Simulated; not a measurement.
Sn:

```
Sn
1.0
     0.00000    3.23334    3.23334
     3.23334    0.00000    3.23334
     3.23334    3.23334    0.00000
Sn
2
Direct
  0.75000 0.75000 0.75000
  0.50000 0.50000 0.50000
```

This isn't the form of Sn at room conditions, which is tetragonal (white tin).

```yaml
Program: an electronic-structure code
Task: relaxation of cell and atoms
Functional: BLYP
Potentials_or_basis: all-electron LAPW, scalar-relativistic
Basis_error_allowed: 0.001 eV/atom
k_mesh: 7 × 7 × 7
Occupations: fermi-dirac, width 0.05 eV
Spin: no spin polarisation
```

At the start: volume 33.80 Å³/atom.

**Question.** Where does the relaxation end?

**Answer.** Over 5 steps the energy falls by 100.3 meV/atom and the volume is 39.62 Å³/atom (+17.2 %); space group Fd-3m (No. 227, to 0.05 Å).

The path:
| step | energy change (eV) | largest force (eV/Å) | volume (Å³) |
| --- | --- | --- | --- |
| 1 | 0.0000 | 0.0000 | 67.61 |
| 2 | -0.1988 | 0.0000 | 77.98 |
| 3 | -0.2004 | 0.0000 | 78.91 |
| 4 | -0.2006 | 0.0000 | 79.23 |
| 5 | -0.2006 | 0.0000 | 79.23 |

Final structure:
```
Sn
1.0
     0.00000    3.40896    3.40896
     3.40896    0.00000    3.40896
     3.40896    3.40896    0.00000
Sn
2
Cartesian
  5.1134 5.1134 5.1134
  3.4090 3.4090 3.4090
```

Caveat: the volume moved by over 15 %; the volume moved by +17 % from the deposited cell, more than functionals usually miss.

The BLYP cell relaxation behind this (2 atoms in its input) took 24 s (wall time) on one thread of Arm Neoverse V1, with a peak memory of 0.3 GiB. Command: `dft run input.yaml --threads 1 --pin off --max-ram 3072MiB --backend cpu --events-out ev --progress --plain --runs-dir out`. The host was shared, and the program was a development build.
